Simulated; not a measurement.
# Pressure against volume: AgI

```xyz
4
Lattice="4.5800 0.0000 0.0000 0.0000 4.5800 0.0000 0.0000 0.0000 6.0000" Properties=species:S:1:pos:R:3 pbc="T T T"
Ag    0.0000    0.0000    0.0000
Ag    2.2900    2.2900    0.0000
I     2.2900    0.0000    1.8000
I     0.0000    2.2900    4.2000
```

Conventional cell: a = 4.580 Å, b = 4.580 Å, c = 6.000 Å, α = 90.00°, β = 90.00°, γ = 90.00°. Around Ag (atom 1) lie 4 I at 2.91 Å and 4 Ag at 3.24 Å. I (atom 3) is surrounded by 4 Ag at 2.91 Å.

The geometry is COD entry 1509387, unchecked; take it as a test cell.

No spin–orbit coupling, which matters for the heavy atoms here.

Methods: DFT, LDA, all-electron LAPW, scalar-relativistic; DFT, LDA, PAW with the program's default frozen-core files, scalar-relativistic.

For LAPW: a Γ-centred 6×6×5 k mesh, Fermi–Dirac smearing of 0.02 eV, basis error target 1 meV/atom, no spin polarisation. PAW takes a cutoff of 420 eV at this cell (files made with PBE, cores remade for this functional). The runs share mesh, smearing and spin set-up. Plane-wave (PAW) pressures include the program's estimate of the Pulay term.

The cell above is scaled evenly, with fractional coordinates and shape held.

```tsv
V/V(cell)	V (Å³/atom)	P, LAPW (GPa)	P, PAW (GPa)	gap on the k mesh, LAPW (eV)	free energy over the lowest listed, PAW (meV/atom)
0.9400	29.577	-2.02	-2.03	1.05	0.0
0.9600	30.206	?	?	?	?
0.9800	30.835	-3.45	-3.46	1.06	21.8
0.9900	31.150	-3.75	-3.76	1.06	28.9
1.0000	31.465	-4.03	-4.03	1.07	36.6
1.0100	31.779	-4.28	-4.29	1.07	44.7
1.0200	32.094	-4.52	-4.53	1.07	53.4
1.0400	32.723	-4.95	-4.95	1.08	72.0
1.0600	33.352	-5.31	-5.32	1.09	92.2
```

Task: Fill in the row V/V(cell) = 0.9600.

Result: P, LAPW (GPa) = -2.79, P, PAW (GPa) = -2.80, gap on the k mesh, LAPW (eV) = 1.05, free energy over the lowest listed, PAW (meV/atom) = 9.5.

Timing: 18 timed runs behind this (inputs of 4 atoms) needed 8.9 s to 1.9 min of wall time each (median 49 s), on one thread of Arm Neoverse V1 or Intel Xeon Platinum 8259CL (Skylake/Cascade Lake). Launch command: `dft run input.yaml --threads 1 --pin off --max-ram 4096MiB --backend cpu --events-out ev --progress --plain --runs-dir out`. The hosts were shared, so the times are rough. The program was a development build.
